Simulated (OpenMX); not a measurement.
NbW: single point with PBE

Crystal: NbW.

```
CELL_PARAMETERS angstrom
1.61743 -2.27363 0.00000
1.61743 2.27363 0.00000
0.00000 0.00000 4.59849
ATOMIC_POSITIONS crystal
W 0.49160 0.50511 0.50362
Nb 0.99746 0.01451 0.00311
```

The cell comes from a database or a generator and needn't be the stable form of this composition.

The cell isn't the ideal one: atoms moved at random, drawn with an rms of 0.05 Å.

* Program: OpenMX 3.8.5
* Task: single point
* Functional: PBE
* Potentials or basis: OpenMX 2013 PBE set, W7.0-s3p2d2f1, Nb7.0-s3p2d2, grid cutoff 400 Ry
* k mesh: 11 × 11 × 7
* Occupations: fermi-dirac, width 0.05 eV
* Spin: no spin polarisation

| Item | Value |
| --- | --- |
| Pressure | 2.0 GPa |
| Largest force | 0.195 eV/Å |
| Band gap on the k mesh | none (metal or under the smearing width) |
| Mulliken charges | W +0.16; Nb -0.16 e |

Forces on the atoms (eV/Å):
```
W    0.184  0.052 -0.028
Nb  -0.186 -0.052  0.025
```

Run time: 4.8 min on 1 thread of Intel(R) Xeon(R) Platinum 8488C (Sapphire Rapids), on a shared host, peak memory 0.85 GiB.

Caveat: Mulliken charges move with the basis; the basis of atomic orbitals isn't converged, which shifts pressures, moduli and gaps. The run has no spin-orbit coupling, so splittings on W are missing.
